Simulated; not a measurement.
**ScF3: the cell at several levels of theory**

One table from this session's results is given with a row withheld; the runs are named, their logs left out.

Program: an electronic-structure code. PAW datasets, plane waves, zero pressure. The values are computed, spin-unpolarised, and not measurements.

### The cell

Space group Pm-3m (No. 221), cubic; a = 4.012 Å in the conventional setting, 16.15 Å³ an atom. Around Sc lie 6 F at 2.01 Å; around F lie 2 Sc at 2.01 Å.

As a file:

```cif
data_structure
_symmetry_space_group_name_H-M 'Pm-3m'
_symmetry_Int_Tables_number 221
_cell_length_a 4.0125
_cell_length_b 4.0125
_cell_length_c 4.0125
_cell_angle_alpha 90.000
_cell_angle_beta 90.000
_cell_angle_gamma 90.000
_cell_volume 64.60
loop_
_atom_site_label
_atom_site_type_symbol
_atom_site_symmetry_multiplicity
_atom_site_Wyckoff_symbol
_atom_site_fract_x
_atom_site_fract_y
_atom_site_fract_z
_atom_site_occupancy
Sc1 Sc 1 a 0.00000 0.00000 0.00000 1
F1 F 3 d 0.50000 0.00000 0.00000 1
```

The first run:

input.yaml reads:

```yaml
crystal:
  lattice:
    - [4.01245, 0.0, 0.0]
    - [0.0, 4.01245, 0.0]
    - [0.0, 0.0, 4.01245]
  atoms:
    - { symbol: Sc, position: [0.0, 0.0, 0.0] }
    - { symbol: F, position: [0.5, 0.0, 0.0] }
    - { symbol: F, position: [0.0, 0.5, 0.0] }
    - { symbol: F, position: [0.0, 0.0, 0.5] }
kpoints:
  mp_grid: { grid: [6, 6, 6] }
hamiltonian:
  xc: pbe
scf:
  occupations: { method: fermi_dirac, width: 0.02 }
relax:
  f_tol: 0.005
  cell: {}
output:
  write_density: true
  write_potential: true
  elf: true
  volumetric_format: npy
```

Command:

```bash
dft run input.yaml --threads 2 --pin off --max-ram 2211MiB --backend cpu --events-out ev --progress --plain --runs-dir out
```

Steps of the session up to this table: Relaxation with PBE; Relaxing with r2SCAN; Relaxation with PBEsol; Relaxation with LDA; Relaxing with HSE06.

One of the session's tables, all rows but one given; the rest of the session is left out.

```
 level  a (Å)  volume (Å³/atom)
   PBE  4.062            16.761
r2SCAN      ?                 ?
PBEsol  4.021            16.247
   LDA  3.973            15.680
 HSE06  4.034            16.411
```

**Question.** Estimate the row for r2SCAN.

**Answer.** a (Å): 4.030; volume (Å³/atom): 16.360. In the column «a (Å)» it lies between PBEsol (4.021) and HSE06 (4.034).

The first relaxation changed the volume by +3.8 % from the start. The volume runs from LDA (least) to PBE (most), a spread of 6.9 %, or 2.2 % in length if all axes shared it alike. The meshes differ: PBE 6×6×6, r2SCAN 6×6×6, PBEsol 6×6×6, LDA 6×6×6, HSE06 4×4×4.

Wall time of the runs with 4 atoms in the input: PBEsol relaxation, 4.5 s; LDA relaxation, 5 s; PBE relaxation, 5.5 s; r2SCAN relaxation, 7.1 s; HSE06 relaxation, 35 s. They ran on 2 threads of Arm Neoverse V2. This isn't a like-for-like benchmark. The hosts were shared with other jobs. The program was a development build.
